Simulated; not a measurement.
Crystal: LuN.

```
Lu N
1.0
     0.00000    2.38300    2.38300
     2.38300    0.00000    2.38300
     2.38300    2.38300    0.00000
Lu N
1 1
Cartesian
  0.0000 0.0000 0.0000
  2.3830 2.3830 2.3830
```

* Program: an electronic-structure code
* Task: relaxation of cell and atoms
* Functional: BLYP
* Potentials or basis: all-electron LAPW, scalar-relativistic
* Basis error allowed: 0.001 eV/atom
* k mesh: 10 × 10 × 10
* Occupations: fermi-dirac, width 0.05 eV
* Spin: no spin polarisation

At the start: volume 13.53 Å³/atom.

Q: How do energy, volume and symmetry change on relaxing?

A: Over 5 steps the energy falls by 6.9 meV/atom and the volume is 13.96 Å³/atom (+3.1 %); space group Fm-3m (No. 225, to 0.05 Å).

Step by step:
| step | energy change (eV) | largest force (eV/Å) | volume (Å³) |
| --- | --- | --- | --- |
| 1 | 0.0000 | 0.0000 | 27.06 |
| 2 | -0.0081 | 0.0000 | 28.49 |
| 3 | -0.0138 | 0.0000 | 27.94 |
| 4 | -0.0138 | 0.0000 | 27.91 |
| 5 | -0.0138 | 0.0000 | 27.91 |

Final structure:
```xyz
2
Lattice="0.0000 2.4077 2.4077 2.4077 0.0000 2.4077 2.4077 2.4077 0.0000" Properties=species:S:1:pos:R:3 pbc="T T T"
Lu    0.0000    0.0000    0.0000
N     2.4077    2.4077    2.4077
```

Time and hardware: the BLYP cell relaxation behind this (2 atoms in its input) took 44 s (wall time) on one thread of Arm Neoverse V1, with a peak memory of 0.35 GiB. Command: `dft run input.yaml --threads 1 --pin off --max-ram 3072MiB --backend cpu --events-out ev --progress --plain --runs-dir out`. The host was shared, and the program was a development build.
